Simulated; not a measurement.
Crystal: EuZn2P2.

```
CELL_PARAMETERS angstrom
4.06419 0.00000 0.00000
-2.03209 3.51969 0.00000
0.00000 0.00000 6.91073
ATOMIC_POSITIONS crystal
Eu 0.00000 0.00000 0.00000
Zn 0.33333 0.66667 0.63406
Zn 0.66667 0.33333 0.36594
P 0.33333 0.66667 0.27023
P 0.66667 0.33333 0.72977
```

The cell is a database's computed one.

Base run:

| Property | Result |
| --- | --- |
| Program | unnamed code |
| Functional | PBEsol |
| Potentials or basis | built-in PAW |
| Cutoff | 420 eV |
| Density cutoff | 1680 eV |
| k mesh | 8 × 8 × 4 |
| Occupations | fermi-dirac, width 0.05 eV |
| Spin | collinear spin, ferromagnetic start |
| Starting moments | [7.0, 0.0, 0.0, 0.0, 0.0] μB |

Its results: band gap on the k mesh none (metal or under the smearing width); pressure -3.2 GPa; net moment 6.99 μB per cell; site moments Eu +6.72; Zn +0.00; P -0.02 μB; largest force 0.138 eV/Å.

Question: The run is repeated on the same cell with these changes: hubbard terms from none to Eu f U = 8 eV; hubbard projectors from none to ortho-atomic (the default). What comes out?

Answer: Band gap on the k mesh 0.22 eV, indirect (least direct gap 0.61 eV); pressure -1.4 GPa; net moment 7.00 μB per cell; site moments Eu +6.87; Zn -0.01; P -0.03 μB; largest force 0.050 eV/Å.

The U term pushes filled and empty states of the shell apart.

Caveats: spin-orbit coupling is left out, which moves the levels of the heavy elements; a cell with one magnetic atom can't hold antiferromagnetic order, which such compounds often take; the PAW data sets come from PBE, with cores solved anew for the run's functional, which leaves a small shift of forces and pressure; without U or exact exchange the f levels are misplaced, which can close gaps and shift moments and volumes (some runs); the magnetic or orbital state may not be the lowest (some runs).

Not every run made on this cell is shown here.

Wall time of the runs with 5 atoms in the input: PBEsol band structure, 34 s; PBEsol+U band structure, 36 s. They ran on 2 threads of Arm Neoverse V2. Launch command: `dft run input.yaml --threads 2 --pin off --max-ram 5632MiB --backend cpu --events-out ev --progress --plain --runs-dir out`. The times give a sense of scale, and aren't a controlled comparison. The hosts were shared, and the program was a development build.
